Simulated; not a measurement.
# What strain does to Li₂HfN₂ (P-3m1)

Li₂HfN₂ (P-3m1) from a database structure, relaxed with r2SCAN in a PAW code. It is trigonal, P-3m1 (No. 164); conventional cell a = 3.244 Å, c = 5.423 Å, 9.88 Å³ an atom. Li has 4 N at 2.07–2.14 Å; Hf has 6 N at 2.23 Å; N has 4 Li at 2.07–2.14 Å and 3 Hf at 2.23 Å.

The axes x, y and z are those of this cell:
```yaml
crystal:
  lattice:
    - [3.24381, 0.00000, 0.00000]
    - [-1.62190, 2.80922, 0.00000]
    - [0.00000, 0.00000, 5.42288]
  atoms:
    - { symbol: Li, position: [0.66667, 0.33333, 0.38347] }
    - { symbol: Li, position: [0.33333, 0.66667, 0.61653] }
    - { symbol: Hf, position: [0.00000, 0.00000, 0.00000] }
    - { symbol: N, position: [0.66667, 0.33333, 0.77842] }
    - { symbol: N, position: [0.33333, 0.66667, 0.22158] }
```

Unstrained: The PBE gap is indirect, 1.869 eV (Γ to L), below the direct gap of 2.687 eV at L. The r2SCAN gap is indirect, 2.266 eV (Γ to L), below the direct gap of 3.116 eV at L. The HSE06 gap is indirect, 2.932 eV (Γ to L), below the direct gap of 3.861 eV at L. Meshes: PBE 12×12×6, r2SCAN 12×12×6, HSE06 6×6×4. Strains are changes of length per length. After each strain the atoms were relaxed again with r2SCAN within the symmetry that the strain leaves, so tilts or polar shifts that break it weren't tested; points keep the names that they have in the unstrained zone. Spin-unpolarised throughout; all numbers are computed.

Changes of the least gap in eV (an overlap counts as a negative gap):
```tsv
strain	volume change (%)	space group	PBE	r2SCAN	HSE06	energy rise, r2SCAN (meV/atom)
uniaxial +5.25 % along x	+5.2	C2/m	-0.058	-0.072	-0.077	29.9
uniaxial -3.7 % along z	-3.7	P-3m1	+0.120	+0.128	+0.135	10.7
epitaxial +5.21 % in the xy plane, free normal strain -2.60 %	+7.8	P-3m1	+0.267	+0.275	+0.239	63.9
```

Uniaxial +5.25 % along x, other directions held. HSE06: the gap goes from 2.932 to 2.855 eV (-0.077 eV); the edges go from Γ → L to Γ → (0, 0.458, -0.312); with r2SCAN the top three valence levels at Γ, grouped 2+1 from the top over 394 meV, become 1+1+1 over 404 meV. Stress change with r2SCAN, compression positive: xx -17.54, yy -3.18, zz -2.57, yz -1.31 GPa.

Uniaxial -3.7 % along z, other directions held. HSE06: the gap goes from 2.932 to 3.067 eV (+0.135 eV); with r2SCAN the top three valence levels at Γ, grouped 2+1 from the top over 394 meV, become 2+1 over 290 meV. Stress change with r2SCAN, compression positive: xx +2.56, yy +2.56, zz +10.02 GPa.

Epitaxial +5.21 % in the xy plane, free normal strain -2.60 %. HSE06: the gap goes from 2.932 to 3.171 eV (+0.239 eV); the edges go from Γ → L to Γ → (0, 0.396, -0.354); with r2SCAN the top three valence levels at Γ, grouped 2+1 from the top over 394 meV, become 2+1 over 137 meV. Stress change with r2SCAN, compression positive: xx -18.27, yy -18.27, zz +0.04 GPa.

No spin-orbit coupling is included; it can move band edges with weight on the heavy atoms by tenths of an eV.

Where an edge lies off the special points, it is a point of the mesh or the k point where a search put PBE's edge or least direct gap, reused for the other functionals, whose own edges may lie a little apart.

The meshes of the hybrids are coarse, so their gaps aren't converged to the digits shown.

The splittings at Γ are without spin-orbit coupling, which regroups them where it is of like size or larger.

Wall time of the runs with 5 atoms in the input: PBE single point (4 runs), 2.4 to 5.3 s each; r2SCAN single point (4 runs), 5.1 to 13 s each; HSE06 single point (4 runs), 51 to 76 s each. They ran on 4 threads of Arm Neoverse V1. Launch command: `dft run input.yaml --threads 4 --pin off --max-ram 4608MiB --backend cpu --events-out ev --progress --plain --runs-dir out`. Each time covers all that its run computed. The hosts were shared, so the times are rough. The program was a development build.
